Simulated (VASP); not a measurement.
Input of a VASP 6.6.1 run:

Contents of INCAR:

```
ALGO = Normal
EDIFF = 1E-7
EDIFFG = -0.005
ENCUT = 600
GGA = CA
IBRION = 2
ISIF = 3
ISMEAR = 1
LASPH = True
LCHARG = False
LREAL = False
LWAVE = False
NELM = 80
NSW = 90
PREC = Accurate
SIGMA = 0.1
```

KPOINTS

```
k-points
0
Gamma
  10 10 10
```

Contents of POSCAR:

```
Cu3Pd                                   
1.0
    3.6163527399     -0.0000000000      0.0000000000
    0.0000000000      3.6163527399      0.0000000000
   -0.0000000000     -0.0000000000      3.6163527399
  Cu              Pd            
     3     1
Direct
     0.0000000000000000    0.5000000000000000    0.5000000000000000
     0.5000000000000000    0.0000000000000000    0.5000000000000000
     0.5000000000000000    0.5000000000000000    0.0000000000000000
     0.0000000000000000    0.0000000000000000    0.0000000000000000
```

Potentials or basis: VASP PAW LDA potentials, release 64 (Cu, Pd).

The run is started by

```bash
$ cat potpaw_LDA.64/Cu/POTCAR potpaw_LDA.64/Pd/POTCAR > POTCAR
$ mpirun -np 1 vasp_std > vasp.out
```

**Question.** What does it give for the band gap on the k mesh?

**Answer.** None (metal or under the smearing width).

Final structure:
```yaml
crystal:
  lattice:
    - [3.61635, 0.00000, 0.00000]
    - [0.00000, 3.61635, 0.00000]
    - [0.00000, 0.00000, 3.61635]
  atoms:
    - { symbol: Cu, position: [0.00000, 0.50000, 0.50000] }
    - { symbol: Cu, position: [0.50000, 0.00000, 0.50000] }
    - { symbol: Cu, position: [0.50000, 0.50000, 0.00000] }
    - { symbol: Pd, position: [0.00000, 0.00000, 0.00000] }
```

Caveat: the relaxation stopped at its first step, so nothing moved.

Timing: the LDA cell relaxation behind this (4 atoms in its input) took 51 s on one MPI rank of Intel Xeon 6975P-C (Granite Rapids). The host was shared, so the time is rough.
